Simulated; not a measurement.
BeCo:

```
CELL_PARAMETERS angstrom
2.60600 0.00000 0.00000
0.00000 2.60600 0.00000
0.00000 0.00000 2.60600
ATOMIC_POSITIONS crystal
Co 0.50000 0.50000 0.50000
Be 0.00000 0.00000 0.00000
```

Base run:

* Program: an electronic-structure code
* Functional: LDA
* Potentials or basis: all-electron LAPW, scalar-relativistic
* Cutoff: 277 eV
* Density cutoff: 1108 eV
* Basis error allowed: 0.001 eV/atom
* k mesh: 10 × 10 × 10
* Occupations: fermi-dirac, width 0.05 eV
* Spin: collinear spin, ferromagnetic start
* Starting moments: [2.0, 0.0] μB

Its results: pressure -15.6 GPa; net moment 0.40 μB per cell; site moments Co +0.42; Be -0.01 μB.

Task: The run is repeated on the same cell with these changes: functional from LDA to PBEsol. What comes out?

Result: Pressure -9.0 GPa; net moment 0.45 μB per cell; site moments Co +0.48; Be -0.02 μB.

PBEsol binds less tightly than LDA, so the same cell stands under more pressure.

Not every run made on this cell is shown here.

Wall times with 2 atoms in the input: LDA band structure, 10 s; PBEsol band structure, 10 s. They ran on 2 threads of Arm Neoverse V2. The times give a sense of scale, and aren't a controlled comparison. The hosts were shared, so the times are rough. The program was a development build.
